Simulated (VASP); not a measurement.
Write the native input for VASP 6.6.1 that does the following.

```yaml
Task: relaxation of cell and atoms
Functional: PBE
Potentials_or_basis: VASP PAW PBE potentials, release 64 (Mo_sv, Se)
Cutoff: 520 eV
k_mesh: 4 × 4 × 4
Occupations: gaussian, width 0.1 eV
Spin: no spin polarisation
Further_INCAR_settings: ALGO = Normal; EDIFF = 1e-07; IBRION = 2; POTIM = 0.3; EDIFFG = -0.005; NSW = 60; ISIF = 3
```

The structure of Mo3Se4 lies in POSCAR:

```
Mo3Se4                                  
1.0
    4.8480230875      2.7990088679      3.8046097368
   -4.8480243285      2.7990067184      3.8046097368
    0.0000012410     -5.5980155863      3.8046097368
  Mo              Se            
     6     8
Direct
     0.2301554768552977    0.4140826954956574    0.5478726916677675
     0.5478726916677642    0.2301554768552985    0.4140826954956601
     0.4140826954956609    0.5478726916677668    0.2301554768552951
     0.7698445231447024    0.5859173045043420    0.4521273083322326
     0.4521273083322358    0.7698445231447015    0.5859173045043399
     0.5859173045043390    0.4521273083322333    0.7698445231447048
     0.3850841448836691    0.1264657747383231    0.7419477950883245
     0.7419477950883212    0.3850841448836723    0.1264657747383235
     0.1264657747383266    0.7419477950883214    0.3850841448836689
     0.6149158551163310    0.8735342252616769    0.2580522049116754
     0.2580522049116787    0.6149158551163280    0.8735342252616765
     0.8735342252616733    0.2580522049116784    0.6149158551163313
     0.2195101730657534    0.2195101730657534    0.2195101730657534
     0.7804898269342467    0.7804898269342467    0.7804898269342467
```

The input as run:

INCAR

```
PREC = Accurate ; ENCUT = 520
EDIFF = 1E-7 ; ISMEAR = 0
SIGMA = 0.1 ; LREAL = F
LASPH = T ; NELM = 120
ALGO = Normal ; ISIF = 3
LWAVE = F ; LCHARG = F
GGA = PE ; IBRION = 2
NSW = 60 ; EDIFFG = -0.005
POTIM = 0.3 ; KPAR = 4
```

KPOINTS

```
Automatic mesh
0
Gamma
  4 4 4
```

Potentials or basis: VASP PAW PBE potentials, release 64 (Mo_sv, Se).

Command:

```console
$ cat potpaw_PBE.64/Mo_sv/POTCAR potpaw_PBE.64/Se/POTCAR > POTCAR
$ mpirun -np 4 vasp_std > vasp.out
```

Results of the run:

- Relaxed volume: 22.12 Å³/atom
- Relaxed cell: a = 6.768 Å, b = 6.768 Å, c = 6.768 Å, α = 91.50°, β = 91.50°, γ = 91.50°
- Space group after relaxing (to 0.05 Å): R-3 (No. 148)
- Energy gained by relaxing: 0.0 meV/atom
- Ionic steps: 4
- Pressure after relaxing: 0.0 GPa
- Largest force after relaxing: 0.005 eV/Å
- Band gap on the k mesh: none (metal or under the smearing width)

Run time: 2.6 min on 4 MPI ranks on Intel(R) Xeon(R) 6975P-C (Granite Rapids) (shared host), peak memory 0.52 GiB a rank.
